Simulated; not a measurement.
A run of the program:

Contents of input.yaml:

```yaml
crystal:
  lattice:
    - [-1.8135, 1.8135, 3.7275]
    - [1.8135, -1.8135, 3.7275]
    - [1.8135, 1.8135, -3.7275]
  atoms:
    - { symbol: Ta, position: [0.0, 0.0, 0.0] }
    - { symbol: Ni, position: [0.5, 0.5, 0.0], spin: 1.0 }
    - { symbol: Ni, position: [0.25, 0.75, 0.5], spin: 1.0 }
    - { symbol: Ni, position: [0.75, 0.25, 0.5], spin: 1.0 }
hamiltonian:
  xc: pbe
  pseudopotentials: { kind: paw }
magnetization:
  spin_polarized: true
kpoints:
  mp_grid: { grid: [10, 10, 10] }
scf:
  occupations: { method: fermi_dirac, width: 0.05 }
output:
  forces: true
  stress: true
  eigenvalues: true
```

Potentials or basis: built-in PAW.

Run with:

```bash
$ dft run input.yaml --threads 2 --pin off --max-ram 5632MiB --backend cpu --events-out ev --progress --plain --runs-dir out
```

Hardware: 2 threads of Intel(R) Xeon(R) 6975P-C (Granite Rapids), with other jobs on the host.

Task: Estimate the wall time of this run.

Result: It took 11 s on 2 threads of Intel(R) Xeon(R) 6975P-C (Granite Rapids) (shared host), peak memory 0.69 GiB. Counts: scf iterations 13, plane waves 977, k points 102, bands 42.
